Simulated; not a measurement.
Input and command of a calculation (plane waves; scalar-relativistic PAW potentials unless the input names others):

```yaml
crystal:
  lattice:
    - [2.8211696612, 0.0, 0.0]
    - [-1.4105848306, 2.443204595, 0.0]
    - [0.0, 0.0, 5.3649759137]
  atoms:
    - { symbol: Ni, position: [0.0, 0.0, 0.5] }
    - { symbol: O, position: [0.6666666667, 0.3333333333, 0.6755695693] }
    - { symbol: O, position: [0.3333333333, 0.6666666667, 0.3244304307] }
basis:
  ecutwfc: 420
kpoints:
  mp_grid: { grid: [12, 12, 6] }
hamiltonian:
  xc: pbe
scf:
  occupations: { method: gaussian, width: 0.02 }
  mixing: { algorithm: broyden, beta: 0.95, ndim: 1, preconditioner: none }
  max_iter: 100
output:
  forces: true
  eigenvalues: true
  stress: true
```

```bash
dft run input.yaml --threads 1 --pin off --max-ram 2560MiB --backend cpu --events-out ev --progress --plain --runs-dir out
```

Abridged log:
```
Basis set: ecut = 420 eV, 725 PW (Γ), exchange–correlation on 40×40×72 points (8 copies of the dense FFT grid, shifted against one another)
Bands: 19, of which v1, the nominal top of the filled ones, is band 15 counted from 1 (14 counted from 0)
Symmetry: 12 space group operations
k-points: 100 of 864
SCF iter   1: F=—  HF=-6971.770256 eV  |F-HF|=—  |Δ(HF+E_count)|=         —  Δρ=1.08e-2  dr2=2.58e-2  ethr=1.77e-3  ⟨swp⟩=6.6  Hψ=8979  notcnv=0
SCF iter   2: F=—  HF=-6971.883286 eV  |F-HF|=—  |Δ(HF+E_count)|=   1.13e-1  Δρ=6.21e-2  dr2=1.12e0  ethr=8.59e-5  ⟨swp⟩=3.0  Hψ=4959  notcnv=0  κ⁻¹=1.0e0(r=1)
SCF iter   3: F=—  HF=-6971.767786 eV  |F-HF|=—  |Δ(HF+E_count)|=   1.16e-1  Δρ=6.89e-3  dr2=9.51e-3  ethr=8.59e-5  ⟨swp⟩=3.1  Hψ=4286  notcnv=0  κ⁻¹=1.0e0(r=1)
SCF iter   4: F=—  HF=-6971.766578 eV  |F-HF|=—  |Δ(HF+E_count)|=   1.21e-3  Δρ=3.59e-3  dr2=2.56e-3  ethr=3.17e-5  ⟨swp⟩=2.1  Hψ=3952  notcnv=0  κ⁻¹=1.0e0(r=1)
SCF iter   5: F=—  HF=-6971.765964 eV  |F-HF|=—  |Δ(HF+E_count)|=   6.14e-4  Δρ=2.72e-3  dr2=2.38e-3  ethr=8.53e-6  ⟨swp⟩=2.0  Hψ=3232  notcnv=0  κ⁻¹=1.0e0(r=1)
SCF iter   6: F=—  HF=-6971.777261 eV  |F-HF|=—  |Δ(HF+E_count)|=   1.13e-2  Δρ=1.98e-2  dr2=1.08e-1  ethr=7.92e-6  ⟨swp⟩=3.0  Hψ=4090  notcnv=0  κ⁻¹=1.0e0(r=1)
SCF iter   7: F=—  HF=-6971.765733 eV  |F-HF|=—  |Δ(HF+E_count)|=   1.15e-2  Δρ=6.54e-4  dr2=8.98e-5  ethr=7.92e-6  ⟨swp⟩=2.7  Hψ=4310  notcnv=0  κ⁻¹=1.0e0(r=1)
SCF iter   8: F=—  HF=-6971.765721 eV  |F-HF|=—  |Δ(HF+E_count)|=   1.20e-5  Δρ=5.68e-4  dr2=6.36e-5  ethr=2.99e-7  ⟨swp⟩=2.3  Hψ=3902  notcnv=0  κ⁻¹=1.0e0(r=1)
SCF iter   9: F=—  HF=-6971.765696 eV  |F-HF|=—  |Δ(HF+E_count)|=   2.53e-5  Δρ=1.90e-4  dr2=1.05e-5  ethr=2.12e-7  ⟨swp⟩=2.7  Hψ=3214  notcnv=0  κ⁻¹=1.0e0(r=1)
SCF iter  10: F=—  HF=-6971.765756 eV  |F-HF|=—  |Δ(HF+E_count)|=   6.03e-5  Δρ=1.44e-3  dr2=5.86e-4  ethr=3.50e-8  ⟨swp⟩=3.0  Hψ=3712  notcnv=0  κ⁻¹=1.0e0(r=1)
SCF iter  11: F=—  HF=-6971.765695 eV  |F-HF|=—  |Δ(HF+E_count)|=   6.12e-5  Δρ=9.08e-5  dr2=1.71e-6  ethr=3.50e-8  ⟨swp⟩=2.5  Hψ=3560  notcnv=0  κ⁻¹=1.0e0(r=1)
SCF iter  12: F=—  HF=-6971.765695 eV  |F-HF|=—  |Δ(HF+E_count)|=   1.06e-7  Δρ=9.41e-5  dr2=1.72e-6  ethr=5.70e-9  ⟨swp⟩=2.1  Hψ=3433  notcnv=0  κ⁻¹=1.0e0(r=1)
SCF iter  13: F=—  HF=-6971.765694 eV  |F-HF|=—  |Δ(HF+E_count)|=   5.28e-7  Δρ=4.34e-5  dr2=5.59e-7  ethr=5.70e-9  ⟨swp⟩=2.0  Hψ=2936  notcnv=0  κ⁻¹=1.0e0(r=1)
SCF iter  14: F=—  HF=-6971.765698 eV  |F-HF|=—  |Δ(HF+E_count)|=   3.53e-6  Δρ=3.47e-4  dr2=3.40e-5  ethr=1.86e-9  ⟨swp⟩=3.0  Hψ=3588  notcnv=0  κ⁻¹=1.0e0(r=1)
SCF iter  15: F=-6971.765694 eV  HF=-6971.765694 eV  |F-HF|=1.84e-8  |Δ(HF+E_count)|=   3.59e-6  Δρ=9.32e-6  dr2=1.62e-8  ethr=3.33e-10  ⟨swp⟩=4.8  Hψ=10262  notcnv=0
SCF 1 converged in 15 iterations: F = -6971.765694 eV  dr2 = 1.62e-8
SCF converged after 15 iterations
Stability not checked: this state was not tested for a lower state beside it, because the mixer in use, unlike msr1, does not test its closes by its own steps (another_mixer; see scf.mixing.algorithm and scf.lower_state_search)
Free energy (F): -6971.765694 eV
Harris-Foulkes:  -6971.765694 eV  (|F-HF|=1.84e-8)
Internal energy: -6971.765694 eV  (E = F + TS)
E sigma→0 (E₀):  -6971.765694 eV
Fermi energy:    5.437897 eV
--- Forces (eV/Å), atoms counted from 1 ---
  atom   1  Ni     0.00000000     0.00000000     0.00000000
  atom   2  O      0.00000000     0.00000000     0.00128177
  atom   3  O      0.00000000     0.00000000    -0.00128177
--- Stress (GPa, compression-positive) ---
        0.002537       0.000000       0.000000
        0.000000       0.002537       0.000000
        0.000000       0.000000       0.042199
  P = ⅓ Tr σ = 0.0158 GPa (0.158 kbar)
```

One setting here is unusual or wrong in general: mixing far too strong (scf.mixing: not typed → {"algorithm": "broyden", "beta": 0.95, "ndim": 1, "preconditioner": "none"}). For this cell it did little harm to the result: the run converged in 15 SCF iterations with an energy at zero smearing within 0.01 meV/atom of the reference's, pressure 0.02 GPa, largest force 0.001 eV/Å, gap on the mesh 1.15 eV. A reference run on usual settings, whose relaxation ended at this geometry, converged, and the end of its own relaxation has pressure 0.02 GPa, largest force 0.001 eV/Å, gap on the mesh 1.15 eV.

The run took 13 s on 1 thread of Intel(R) Xeon(R) Processor @ 2.50GHz (Skylake/Cascade Lake) (shared host), peak memory 0.35 GiB.